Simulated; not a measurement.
# Property card for Ge₂Pt

Theory: DFT PBEsol, scalar-relativistic, plane waves, PAW.

Plane waves to 420 eV, a k mesh through Γ of 6×6×12 on the computed 6-atom cell and Gaussian smearing (0.10 eV); no spin polarisation.

The structure is relaxed at this level of theory with its symmetry kept. Whether it is the stable form of this composition wasn't checked.

```
Ge Pt
1.0
     5.77496    0.00000    0.00000
     0.00000    6.20920    0.00000
     0.00000    0.00000    2.91942
Ge Pt
4 2
Direct
  0.16706 0.62834 0.00000
  0.83294 0.37166 0.00000
  0.33294 0.12834 0.50000
  0.66706 0.87166 0.50000
  0.00000 0.00000 0.00000
  0.50000 0.50000 0.50000
```

```json
{
 "Space group": "Pnnm (No. 58)",
 "Volume per atom": "17.45 Å³",
 "Formation energy from the elements' standard states (uncorrected)": "-0.383 eV/atom",
 "Kohn–Sham band gap": "none (metal)",
 "Density of states at the Fermi level": "1.81 states/eV per cell",
 "Löwdin character within 0.5 eV of the Fermi level": "Ge 4p 61 %, Pt 5d 28 %",
 "Bulk modulus": "121 GPa",
 "Its pressure derivative": "6.6",
 "Bader charges (e)": "Ge (4 in the cell) 0.40, Pt (2 in the cell) -0.79"
}
```

Spin-orbit coupling is left out, which matters for the bands of heavy elements.

Cost: 6 runs of about 17 core-minutes in all, on Arm Neoverse V2 (shared hosts).